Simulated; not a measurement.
YbS:

```
Yb S
1.0
     0.00000    2.83850    2.83850
     2.83850    0.00000    2.83850
     2.83850    2.83850    0.00000
Yb S
1 1
Cartesian
  2.8385 2.8385 2.8385
  0.0000 0.0000 0.0000
```

| Quantity | Value |
| --- | --- |
| Program | unnamed code |
| Task | relaxation of cell and atoms |
| Functional | revPBE |
| Dispersion | D4 |
| Potentials or basis | built-in PAW |
| Cutoff | 420 eV (not typed: the program's choice for these potentials) |
| k mesh | 8 × 8 × 8 |
| Occupations | fermi-dirac, width 0.05 eV |
| Spin | collinear spin, ferromagnetic start |
| Starting moments | [1.0, 0.0] μB |

At the start: volume 22.87 Å³/atom.

Problem. Where does the relaxation end?

Solution. It ends after 5 steps and the volume is 20.86 Å³/atom (-8.8 %); space group Fm-3m (No. 225, to 0.05 Å); moment 0.00 μB per cell.

Step by step:
```tsv
step	energy change (eV)	largest force (eV/Å)	volume (Å³)
1	0.0000	0.0000	45.74
2	-0.0553	0.0000	40.14
3	-0.0671	0.0000	41.97
4	-0.0675	0.0000	41.73
5	-0.0668	0.0000	41.73
```

Final structure:
```cif
data_structure
_symmetry_space_group_name_H-M 'P 1'
_symmetry_Int_Tables_number 1
_cell_length_a 3.8932
_cell_length_b 3.8932
_cell_length_c 3.8932
_cell_angle_alpha 60.000
_cell_angle_beta 60.000
_cell_angle_gamma 60.000
_cell_volume 41.73
loop_
_atom_site_label
_atom_site_type_symbol
_atom_site_fract_x
_atom_site_fract_y
_atom_site_fract_z
_atom_site_occupancy
Yb1 Yb 0.50000 0.50000 0.50000 1
S1 S 0.00000 0.00000 0.00000 1
```

Caveat: the plane-wave basis is chosen anew once the cell has moved, so the energies of steps on either side of that aren't comparable; without U or exact exchange the f levels are misplaced, which can close gaps and shift moments and volumes; the PAW data sets come from PBE, with cores solved anew for the run's functional, which leaves a small shift of forces and pressure; the starting moments weren't kept.

Cost: the revPBE+D4 cell relaxation behind this (2 atoms in its input) needed 11 s of wall time on 2 threads of Arm Neoverse V1, with a peak memory of 0.35 GiB. The command was `dft run input.yaml --threads 2 --pin off --max-ram 5632MiB --backend cpu --events-out ev --progress --plain --runs-dir out`. The host was shared, so the time is rough. The program was a development build.
